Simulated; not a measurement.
This input for OsO2 was spoiled on purpose:

```yaml
crystal:
  lattice:
    - [4.5451798426, 1.528e-07, 0.0]
    - [1.528e-07, 4.5451798426, 0.0]
    - [0.0, 0.0, 3.2018383848]
  atoms:
    - { symbol: Os, position: [0.0, 0.0, 0.0], spin: -2.0 }
    - { symbol: Os, position: [0.5, 0.5, 0.5], spin: 2.0 }
    - { symbol: O, position: [0.3057485361, 0.3057485361, 0.0] }
    - { symbol: O, position: [0.1942512848, 0.8057487152, 0.5] }
    - { symbol: O, position: [0.6942514639, 0.6942514639, 0.0] }
    - { symbol: O, position: [0.8057487152, 0.1942512848, 0.5] }
basis:
  ecutwfc: 420
  ecutrho_ratio: 4
kpoints:
  mp_grid: { grid: [6, 6, 8] }
hamiltonian:
  xc: pbe
  hubbard: { sites: [{ species: Os, l: d, u_eff: 2.0 }] }
scf:
  occupations: { method: gaussian, width: 0.05 }
  convergence: { dr2_threshold: -1.0e-06 }
  max_iter: 75
output:
  forces: true
  stress: true
magnetization:
  spin_polarized: true
```

Launched as:
```sh
dft run input.yaml --threads 4 --pin off --max-ram 7168MiB --backend cpu --events-out ev --progress --plain --runs-dir out
```

What is wrong with it?

A threshold that can't be met. Against the sound input: scf.convergence.dr2_threshold: -1e-06 (the cap on iterations is only a precaution).

What the program printed:

```
Error: invalid value for `scf.convergence.dr2_threshold`: must be finite and > 0; got -0.000001 eV
```

The input was refused before any iteration. Run time: 0.02 s on 4 threads of Arm Neoverse V2, with other jobs on the host, peak memory 0.031 GiB. The run before the change (PBE+U (U_eff = 2 eV on Os 5d), 420 eV, 6×6×8 mesh) gave:

| run | P (GPa) | gap on the mesh (eV) | cell moment (μB) | largest force component (eV/Å) |
| --- | --- | --- | --- | --- |
| sound | 0.0 | metal | 0.00 | 0.002 |

The two runs also differ in their start: the sound one had the moments -0.73, 0.73, 0.00, 0.00, 0.00, 0.00 μB typed, and went on from the state of an earlier run.

The chain of runs began from a cell as deposited in COD, expanded in volume.

Of that run: With a Hubbard U or exact exchange the result depends on the state in which the open shell ends, and a lower one can't be excluded.
